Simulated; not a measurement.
# TiRu: stiffness from strained cells, part 3 of 4

Aim: the elastic tensor from the stress of slightly strained cells, and the moduli that follow. Runs: cell and atoms relaxed (PAW); reference run (PAW); cell relaxed at 20 GPa (PAW); at 20 GPa (PAW).

DFT LDA. The steps go on from the part before.

## Step 4: Cell relaxed at 20 GPa, PAW

File input.yaml:

```yaml
crystal:
  lattice:
    - [3.02131764032, 0.0, 0.0]
    - [0.0, 3.02131764032, 0.0]
    - [0.0, 0.0, 3.02131764032]
  atoms:
    - { symbol: Ti, position: [0.5, 0.5, 0.5] }
    - { symbol: Ru, position: [0.0, 0.0, 0.0] }
kpoints:
  mp_grid: { grid: [14, 14, 14] }
scf:
  occupations: { method: fermi_dirac, width: 0.08 }
hamiltonian:
  xc: lda
  pseudopotentials: { kind: paw }
relax:
  f_tol: 0.002
  max_steps: 80
  cell: { p_target: 20 }
output:
  forces: true
  stress: true
```

Command:

```console
$ dft run input.yaml --threads 1 --pin off --max-ram 2560MiB --backend cpu --events-out ev --progress --plain --runs-dir out
```

What it wrote:

```text
Engine: dft
Pseudopotentials: kind: paw
Pseudopotential: Ti, paw, valence charge 12, recommended cutoff 420 eV (normal), Ti.paw
Pseudopotential: Ru, paw, valence charge 16, recommended cutoff 420 eV (normal), Ru.paw
Functional definition: SPW92
  exchange = slater_x
  correlation = pw_c
Crystal: 2 atoms, lattice volume = 27.580 Å³
Basis set: ecut = 420 eV, 515 PW (Γ)
Bands: 18, of which v1, the nominal top of the filled ones, is band 14 counted from 1 (13 counted from 0)
Symmetry: 48 space group operations
Space group: Pm-3m (ITA 221), of the structure as read, at distance tolerance 3.0e-5 Å
k-points: 120 of 2744
Non-local potential: Ti, projectors of the file, l = 0: 3, l = 1: 2, l = 2: 3, l = 3: 1
Non-local potential: Ru, projectors of the file, l = 0: 3, l = 1: 2, l = 2: 2, l = 3: 1
PAW form: soft (Blöchl's): semilocal exchange-correlation on the pseudo side does not see the compensation charge
PAW frozen core: Ti, regenerated for the run's functional, and the local potential with it (the file was generated under x = pbe(κ = 0.804, μ = 0.2195149727645171), c = pbe(β = 0.06672455060314922))
PAW frozen core: Ru, regenerated for the run's functional, and the local potential with it (the file was generated under x = pbe(κ = 0.804, μ = 0.2195149727645171), c = pbe(β = 0.06672455060314922))
PAW one-centre angular grid: Ti, 590 points (default); XC on 64 Gauss nodes
PAW one-centre angular grid: Ru, 590 points (default); XC on 64 Gauss nodes
Initial density: superposition of atomic densities (neutral atoms: chi_scale 0, normalization atom), corrected by the library's trained network
Initial wavefunctions: pseudopotential atomic-orbital guess
Functional: x = slater, c = lda
SCF iter   1: F=—  HF=-8210.143465 eV  |F-HF|=—  |Δ(HF+E_count)|=         —  Δρ=1.14e-2  dr2=5.37e-2  ethr=1.77e-3  ⟨swp⟩=4.9  Hψ=8881  notcnv=0
preconditioner: auto → none  [metal: Δε(μ)=0.079 eV  Ē_g=4.620 eV  σ=0.080 eV  W_gap=0.23  n_scr=6 (ndim 8)  ℏωp=24.5 eV  f_vac=0.000  D(μ)=0.54/eV (n_scr^D=0)  sad-step TF]
SCF iter   2: F=—  HF=-8210.140370 eV  |F-HF|=—  |Δ(HF+E_count)|=   3.10e-3  Δρ=7.86e-3  dr2=2.92e-2  ethr=1.92e-4  ⟨swp⟩=2.0  Hψ=3455  notcnv=0
SCF iter   3: F=—  HF=-8210.137496 eV  |F-HF|=—  |Δ(HF+E_count)|=   2.87e-3  Δρ=1.73e-3  dr2=1.10e-3  ethr=1.04e-4  ⟨swp⟩=1.6  Hψ=2241  notcnv=0
SCF iter   4: F=—  HF=-8210.137307 eV  |F-HF|=—  |Δ(HF+E_count)|=   1.89e-4  Δρ=3.27e-4  dr2=1.29e-5  ethr=3.95e-6  ⟨swp⟩=2.0  Hψ=3597  notcnv=0
SCF iter   5: F=—  HF=-8210.137311 eV  |F-HF|=—  |Δ(HF+E_count)|=   4.18e-6  Δρ=2.27e-5  dr2=1.39e-7  ethr=4.62e-8  ⟨swp⟩=2.0  Hψ=3765  notcnv=0
SCF iter   6: F=-8210.137311 eV  HF=-8210.137311 eV  |F-HF|=1.33e-10  |Δ(HF+E_count)|=   1.96e-9  Δρ=2.33e-6  dr2=5.42e-10  ethr=3.57e-10  ⟨swp⟩=4.0  Hψ=7023  notcnv=0
SCF 1 converged in 6 iterations: F = -8210.137311 eV  dr2 = 5.42e-10
relax step   1: F+E_penalty+E_count = -8210.13731093 eV  Δ(F+E_penalty+E_count) = +0.000e0 eV  max|allowed force component| = 7.100e-30 eV/Å  Δτ_max = 0.0000 Å  P = -0.017 GPa  Ω = 27.580 Å³  (6 SCF iters, dr2 threshold 1.00e-7 eV, accepted)
Crystal: 2 atoms, lattice volume = 24.029 Å³
Basis set: ecut = 420 eV, 461 PW (Γ)
Initial density: handed on by an earlier stage of this run
Initial wavefunctions: those handed on with the density
iter 1 solved again at ethr=2.30e-3 eV; its pass at ethr=3.10e-3 eV (dr2=6.43e-1 eV) is discarded
SCF iter   1: F=—  HF=-8209.759574 eV  |F-HF|=—  |Δ(HF+E_count)|=         —  Δρ=4.08e-2  dr2=6.41e-1  ethr=2.30e-3  ⟨swp⟩=1.0  Hψ=12769  notcnv=0
preconditioner: auto → none  [metal: Δε(μ)=0.041 eV  Ē_g=5.261 eV  σ=0.080 eV  W_gap=0.13  n_scr=6 (ndim 8)  ℏωp=26.2 eV  f_vac=0.000  D(μ)=0.63/eV (n_scr^D=6)]
SCF iter   2: F=—  HF=-8209.699723 eV  |F-HF|=—  |Δ(HF+E_count)|=   5.99e-2  Δρ=1.55e-2  dr2=8.85e-2  ethr=2.29e-3  ⟨swp⟩=2.0  Hψ=2710  notcnv=0
SCF iter   3: F=—  HF=-8209.689922 eV  |F-HF|=—  |Δ(HF+E_count)|=   9.80e-3  Δρ=3.01e-3  dr2=3.30e-3  ethr=3.16e-4  ⟨swp⟩=2.0  Hψ=2972  notcnv=0
SCF iter   4: F=—  HF=-8209.689582 eV  |F-HF|=—  |Δ(HF+E_count)|=   3.40e-4  Δρ=4.61e-4  dr2=2.46e-5  ethr=1.18e-5  ⟨swp⟩=2.2  Hψ=2779  notcnv=0
SCF iter   5: F=—  HF=-8209.689579 eV  |F-HF|=—  |Δ(HF+E_count)|=   2.60e-6  Δρ=6.80e-5  dr2=7.31e-7  ethr=8.77e-8  ⟨swp⟩=2.0  Hψ=3785  notcnv=0
SCF iter   6: F=-8209.689579 eV  HF=-8209.689579 eV  |F-HF|=9.08e-9  |Δ(HF+E_count)|=   2.71e-7  Δρ=9.82e-6  dr2=1.51e-8  ethr=7.14e-10  ⟨swp⟩=4.1  Hψ=7700  notcnv=0
SCF 2 converged in 6 iterations: F = -8209.689579 eV  dr2 = 1.51e-8
relax step   2: F+E_penalty+E_count = -8209.68957872 eV  Δ(F+E_penalty+E_count) = +4.477e-1 eV  max|allowed force component| = 3.708e-29 eV/Å  Δτ_max = 0.0000 Å  P = +45.552 GPa  Ω = 24.029 Å³  energy of the carried Pulay correction = +1.100e-3 eV  (6 SCF iters, dr2 threshold 2.00e-7 eV, rejected (line search))
Crystal: 2 atoms, lattice volume = 25.899 Å³
Basis set: ecut = 420 eV, 485 PW (Γ)
iter 1 solved again at ethr=8.58e-4 eV; its pass at ethr=3.10e-3 eV (dr2=2.40e-1 eV) is discarded
SCF iter   1: F=—  HF=-8210.075160 eV  |F-HF|=—  |Δ(HF+E_count)|=         —  Δρ=2.36e-2  dr2=2.41e-1  ethr=8.58e-4  ⟨swp⟩=1.0  Hψ=12085  notcnv=0
preconditioner: auto → none  [metal: Δε(μ)=0.086 eV  Ē_g=5.075 eV  σ=0.080 eV  W_gap=0.26  n_scr=6 (ndim 8)  ℏωp=25.3 eV  f_vac=0.000  D(μ)=0.54/eV (n_scr^D=0)]
SCF iter   2: F=—  HF=-8210.052510 eV  |F-HF|=—  |Δ(HF+E_count)|=   2.27e-2  Δρ=8.34e-3  dr2=2.87e-2  ethr=8.58e-4  ⟨swp⟩=2.0  Hψ=2728  notcnv=0
SCF iter   3: F=—  HF=-8210.049387 eV  |F-HF|=—  |Δ(HF+E_count)|=   3.12e-3  Δρ=1.52e-3  dr2=8.36e-4  ethr=1.02e-4  ⟨swp⟩=2.0  Hψ=2983  notcnv=0
SCF iter   4: F=—  HF=-8210.049271 eV  |F-HF|=—  |Δ(HF+E_count)|=   1.16e-4  Δρ=2.83e-4  dr2=8.43e-6  ethr=2.99e-6  ⟨swp⟩=2.0  Hψ=3751  notcnv=0
SCF iter   5: F=—  HF=-8210.049267 eV  |F-HF|=—  |Δ(HF+E_count)|=   3.94e-6  Δρ=4.15e-5  dr2=4.77e-7  ethr=3.01e-8  ⟨swp⟩=2.6  Hψ=3756  notcnv=0
SCF iter   6: F=—  HF=-8210.049268 eV  |F-HF|=—  |Δ(HF+E_count)|=   9.21e-7  Δρ=6.20e-6  dr2=1.49e-8  ethr=1.70e-9  ⟨swp⟩=2.0  Hψ=2501  notcnv=0
SCF iter   7: F=—  HF=-8210.049268 eV  |F-HF|=—  |Δ(HF+E_count)|=   1.96e-9  Δρ=5.92e-7  dr2=8.31e-11  ethr=5.32e-11  ⟨swp⟩=2.0  Hψ=3596  notcnv=0
SCF iter   8: F=-8210.049268 eV  HF=-8210.049268 eV  |F-HF|=0.00e0  |Δ(HF+E_count)|=  2.18e-11  Δρ=5.33e-8  dr2=5.97e-13  ethr=1.00e-12  ⟨swp⟩=5.0  Hψ=9335  notcnv=0
SCF 3 converged in 8 iterations: F = -8210.049268 eV  dr2 = 5.97e-13
relax step   3: F+E_penalty+E_count = -8210.04926837 eV  Δ(F+E_penalty+E_count) = +8.804e-2 eV  max|allowed force component| = 6.179e-30 eV/Å  Δτ_max = 0.0000 Å  P = +17.830 GPa  Ω = 25.899 Å³  energy of the carried Pulay correction = +5.023e-4 eV  (8 SCF iters, accepted)
Crystal: 2 atoms, lattice volume = 25.728 Å³
iter 1 solved again at ethr=6.66e-6 eV; its pass at ethr=3.10e-3 eV (dr2=1.87e-3 eV) is discarded
SCF iter   1: F=—  HF=-8210.029401 eV  |F-HF|=—  |Δ(HF+E_count)|=         —  Δρ=2.07e-3  dr2=1.82e-3  ethr=6.66e-6  ⟨swp⟩=2.0  Hψ=10484  notcnv=0
preconditioner: auto → none  [metal: Δε(μ)=0.035 eV  Ē_g=5.006 eV  σ=0.080 eV  W_gap=0.11  n_scr=6 (ndim 8)  ℏωp=25.4 eV  f_vac=0.000  D(μ)=0.61/eV (n_scr^D=0)]
SCF iter   2: F=—  HF=-8210.029241 eV  |F-HF|=—  |Δ(HF+E_count)|=   1.61e-4  Δρ=7.53e-4  dr2=2.32e-4  ethr=6.49e-6  ⟨swp⟩=1.4  Hψ=2207  notcnv=0
SCF iter   3: F=—  HF=-8210.029214 eV  |F-HF|=—  |Δ(HF+E_count)|=   2.70e-5  Δρ=1.44e-4  dr2=8.09e-6  ethr=8.28e-7  ⟨swp⟩=2.0  Hψ=2384  notcnv=0
SCF iter   4: F=—  HF=-8210.029212 eV  |F-HF|=—  |Δ(HF+E_count)|=   2.14e-6  Δρ=2.34e-5  dr2=5.63e-8  ethr=2.89e-8  ⟨swp⟩=2.1  Hψ=2684  notcnv=0
iter 5 did not close the SCF: its close was put off for the readings that it lacked (scf_convergence_deferred on its scf_iter line)
SCF iter   5: F=-8210.029212 eV  HF=-8210.029212 eV  |F-HF|=6.88e-10  |Δ(HF+E_count)|=   3.04e-9  Δρ=2.68e-6  dr2=1.02e-9  ethr=2.01e-10  ⟨swp⟩=2.0  Hψ=3705  notcnv=0
SCF iter   6: F=-8210.029212 eV  HF=-8210.029212 eV  |F-HF|=1.09e-10  |Δ(HF+E_count)|=  1.16e-10  Δρ=6.53e-7  dr2=1.26e-10  ethr=3.63e-12  ⟨swp⟩=1.0  Hψ=6472  notcnv=0
SCF 4 converged in 6 iterations: F = -8210.029212 eV  dr2 = 1.26e-10
relax step   4: F+E_penalty+E_count = -8210.02921182 eV  Δ(F+E_penalty+E_count) = +2.006e-2 eV  max|allowed force component| = 2.991e-30 eV/Å  Δτ_max = 0.0000 Å  P = +19.974 GPa  Ω = 25.728 Å³  energy of the carried Pulay correction = +5.550e-4 eV  (6 SCF iters, dr2 threshold 2.00e-7 eV, accepted)
Initial wavefunctions: pseudopotential atomic-orbital guess (no wavefunctions were taken with the density)
iter 1 solved again at ethr=4.15e-9 eV; its pass at ethr=3.10e-3 eV (dr2=1.16e-6 eV) is discarded
SCF iter   1: F=—  HF=-8210.028774 eV  |F-HF|=—  |Δ(HF+E_count)|=         —  Δρ=7.69e-5  dr2=1.74e-7  ethr=4.15e-9  ⟨swp⟩=3.1  Hψ=15647  notcnv=0
preconditioner: auto → none  [metal: Δε(μ)=0.039 eV  Ē_g=5.014 eV  σ=0.080 eV  W_gap=0.12  n_scr=6 (ndim 8)  ℏωp=25.4 eV  f_vac=0.000  D(μ)=0.61/eV (n_scr^D=0)]
SCF iter   2: F=—  HF=-8210.028774 eV  |F-HF|=—  |Δ(HF+E_count)|=   1.46e-7  Δρ=3.83e-5  dr2=5.32e-8  ethr=6.20e-10  ⟨swp⟩=2.4  Hψ=3850  notcnv=0
SCF iter   3: F=—  HF=-8210.028774 eV  |F-HF|=—  |Δ(HF+E_count)|=   5.96e-8  Δρ=1.49e-6  dr2=4.11e-10  ethr=1.90e-10  ⟨swp⟩=2.0  Hψ=2280  notcnv=0
iter 4 did not close the SCF: its close was put off for the readings that it lacked (scf_convergence_deferred on its scf_iter line)
SCF iter   4: F=-8210.028774 eV  HF=-8210.028774 eV  |F-HF|=1.09e-11  |Δ(HF+E_count)|=  3.09e-11  Δρ=3.17e-7  dr2=1.60e-11  ethr=1.47e-12  ⟨swp⟩=2.0  Hψ=3766  notcnv=0
iter 5 did not close the SCF: its close was put off for the readings that it lacked (scf_convergence_deferred on its scf_iter line)
SCF iter   5: F=-8210.028774 eV  HF=-8210.028774 eV  |F-HF|=0.00e0  |Δ(HF+E_count)|=  5.46e-12  Δρ=1.09e-7  dr2=2.40e-12  ethr=1.00e-12  ⟨swp⟩=1.0  Hψ=2160  notcnv=0
iter 6 did not close the SCF: its close was put off for the readings that it lacked (scf_convergence_deferred on its scf_iter line)
SCF iter   6: F=-8210.028774 eV  HF=-8210.028774 eV  |F-HF|=1.82e-12  |Δ(HF+E_count)|=    0.00e0  Δρ=3.54e-8  dr2=2.37e-13  ethr=1.00e-12  ⟨swp⟩=1.0  Hψ=2160  notcnv=0
iter 7 did not close the SCF: its close was put off for the readings that it lacked (scf_convergence_deferred on its scf_iter line)
SCF iter   7: F=-8210.028774 eV  HF=-8210.028774 eV  |F-HF|=0.00e0  |Δ(HF+E_count)|=  1.82e-12  Δρ=8.03e-9  dr2=1.17e-14  ethr=1.00e-12  ⟨swp⟩=1.0  Hψ=2160  notcnv=0
SCF iter   8: F=-8210.028774 eV  HF=-8210.028774 eV  |F-HF|=1.82e-12  |Δ(HF+E_count)|=    0.00e0  Δρ=6.15e-10  dr2=3.97e-17  ethr=1.00e-12  ⟨swp⟩=2.0  Hψ=6476  notcnv=0
SCF 5 converged in 8 iterations: F = -8210.028774 eV  dr2 = 3.97e-17
relax step   5: F+E_penalty+E_count = -8210.02877412 eV  Δ(F+E_penalty+E_count) = +4.377e-4 eV  max|allowed force component| = 4.306e-30 eV/Å  Δτ_max = 0.0000 Å  P = +19.962 GPa  Ω = 25.728 Å³  stress off target by 3.79e-2 GPa  SCF on the basis re-selected at this cell (its energy is not comparable with the rows above)  (8 SCF iters)
basis re-selected at this cell: Δ(F+E_penalty+E_count) = +4.377e-4 eV, ΔP = -0.011 GPa vs the last step (what re-selecting the basis moved, of the pressure what is left beyond the Pulay correction that the steps carried, after the strain that the cell walked since its last selection, with what the two solves' SCF thresholds leave and, on support functions, any second-order correction that the steps lacked; it is no measure of the basis error at this ecutwfc). The dense FFT grid was sized anew with the basis: this SCF ran on 20×20×20 points, the steps before it on 24×24×24, so part of this shift can come from that change (see relax.cell in the input reference). This SCF's stress stands 3.79e-2 GPa from its target on what of the cell is left free (relax.cell.stress_tol is 5.00e-2 GPa) and its largest allowed force component is 4.31e-30 eV/Å (relax.f_tol is 2.00e-3 eV/Å): within both
SCF converged after 8 iterations
Free energy (F): -8210.028774 eV
Harris-Foulkes:  -8210.028774 eV  (|F-HF|=1.82e-12)
Internal energy: -8210.016311 eV  (E = F + TS)
E sigma→0 (E₀):  -8210.022543 eV
Entropy (-TS):   -0.012463 eV (-6.232 meV/atom)
Fermi energy:    21.740932 eV
--- Per-component energies (eV) ---
  E_band       = -142.337081
  E_kinetic    = 797.787801
  E_local      = -1900.003708  (includes V_loc(G=0)·N_el)
  E_nonlocal   = 359.986897
  E_hartree    = 681.890765
  E_xc         = -290.487902
  E_vxc        = -366.166887  (∫ρ·V_xc dr)
  E_paw        = -4341.168281  (= ΣΔE_a)
  E_vpaw       = -397.722593  (= ΣTr[D̂ρ^β])
  E_aug_tail   = -0.000121  (compensation charges beyond the density's cutoff)
  E_ewald      = -3518.919398
  E_core_change = 0.897635  (= ΣΔE_core)
  E_smearing   = -0.012463  (= −TS)
  E_closure    = 0.000000  (closes the sum)
  Σ components = -8210.028774   (vs F -8210.028774, Δ=0.00e0)
--- Forces (eV/Å), atoms counted from 1 ---
  atom   1  Ti    -0.00000000    -0.00000000     0.00000000
  atom   2  Ru     0.00000000     0.00000000    -0.00000000
  max |Σ_I F_I| component: 8.22e-30 eV/Å
--- Stress (GPa, compression-positive) ---
       19.962127      -0.000000      -0.000000
       -0.000000      19.962127       0.000000
       -0.000000       0.000000      19.962127
  P = ⅓ Tr σ = 19.9621 GPa (199.621 kbar)
--- Relaxed structure (4 steps of the walk, 3 accepted, 1 SCFs on fresh bases) ---
  F+E_penalty+E_count = -8210.02877412 eV   max|allowed force component| = 4.306e-30 eV/Å   (the final SCF, on the basis selected at the relaxed cell)
  cell:  # Å, volume = 25.7284 Å³
    - [2.9521430796508206, 2.8888949165808538e-34, 2.728400754548584e-34]
    - [-3.530871564709932e-34, 2.9521430796508206, 0.0]
    - [-7.5432256155166735e-34, 0.0, 2.9521430796508206]
  atoms:
    - { symbol: Ti, position: [0.5, 0.5, 0.5] }
    - { symbol: Ru, position: [8.454755936623605e-48, -2.4156445533210297e-48, 6.039111383302574e-49] }
```

It took 15 s on 1 thread of Arm Neoverse V2, shared host; peak memory 0.35 GiB.

Relaxation path:

| step | energy from step 1 (eV/cell) | largest force component (eV/Å) | pressure (GPa) | volume (Å³) |
| --- | --- | --- | --- | --- |
| 1 | 0.0000 | 0.0000 | -0.02 | 27.58 |
| 2x | 0.4477 | 0.0000 | 45.55 | 24.03 |
| 3 | 0.0880 | 0.0000 | 17.83 | 25.90 |
| 4 | 0.1081 | 0.0000 | 19.97 | 25.73 |
| 5 | 0.1085 | 0.0000 | 19.96 | 25.73 |

Step 1 is the start. Step 5 repeats the geometry before on a plane-wave basis chosen anew for that cell, so the energy can jump there without any move; the table keeps such jumps. 1 step was tried and not accepted (2; marked x where the table lists them).

| input's cell | before | after | change |
| --- | --- | --- | --- |
| a (Å) | 3.021 | 2.952 | -2.3 % |
| b (Å) | 3.021 | 2.952 | -2.3 % |
| c (Å) | 3.021 | 2.952 | -2.3 % |
| volume (Å³/atom) | 13.79 | 12.86 | -6.7 % |

[end of part 3 of 4]
